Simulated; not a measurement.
The system is Sb.

```
Sb
1.0
     0.17336    2.38853    2.49587
     2.41731    0.06469    2.60454
     2.32045    2.40035    0.16154
Sb
1
Cartesian
  0.0000 0.0000 0.0000
```

This isn't the form of Sb at room conditions, which is rhombohedral.

The cell isn't the ideal one: cell sheared at random, sigma 0.03, atoms nudged by 0.01 Å.

```yaml
Program: an electronic-structure code
Task: relaxation of cell and atoms
Functional: B3LYP
Potentials_or_basis: built-in PAW
Cutoff: "420 eV (not typed: the program's choice for these potentials)"
k_mesh: 5 × 5 × 5
Occupations: fermi-dirac, width 0.05 eV
Spin: no spin polarisation
```

At the start: volume 26.53 Å³/atom.

Task: Where does the relaxation end?

Result: It ends after 22 steps and the volume is 31.10 Å³/atom (+17.2 %); space group C2/m (No. 12, to 0.05 Å).

Step by step:
```
step  energy change (eV)  largest force (eV/Å)  volume (Å³)
   1              0.0000                0.0000        26.53
   2             -0.0518                0.0000        28.94
   3             -0.0713                0.0000        29.38
   4             -0.0872                0.0000        29.76
   5             -0.1326                0.0000        29.82
   6             -0.1865                0.0000        29.90
   7             -0.2152                0.0000        30.44
   8             -0.2304                0.0000        29.97
   9             -0.2419                0.0000        29.61
  10             -0.2453                0.0000        29.60
  11             -0.2456                0.0000        29.39
  12             -0.2458                0.0000        29.50
  13             -0.2458                0.0000        29.49
  14             -0.2458                0.0000        29.49
  15             -0.3000                0.0000        29.49
  16             -0.3319                0.0000        30.39
  17             -0.3452                0.0000        30.97
  18             -0.3457                0.0000        31.10
  19             -0.3458                0.0000        31.10
  20             -0.3460                0.0000        31.09
  21             -0.3460                0.0000        31.10
  22             -0.3463                0.0000        31.10
```

Final structure:
```
Sb
1.0
     0.76637    2.14830    2.69036
     2.87899   -0.25173    3.64636
     2.36532    2.60104    0.29925
Sb
1
Direct
  0.00000 0.00000 0.00000
```

Caveat: the k mesh is coarse (spacing up to 0.48 Å⁻¹), so the values aren't converged, least of all with exact exchange; the volume moved by over 15 %; the plane-wave basis is chosen anew once the cell has moved, so the energies of steps on either side of that aren't comparable; the PAW data sets come from PBE, with cores solved anew for the run's functional, which leaves a small shift of forces and pressure.

Cost: the B3LYP cell relaxation behind this took 5.9 min of wall time on one NVIDIA H100 GPU, with 2 threads of AMD EPYC 7R13 (Zen 3). The host was shared, and the program was a development build.
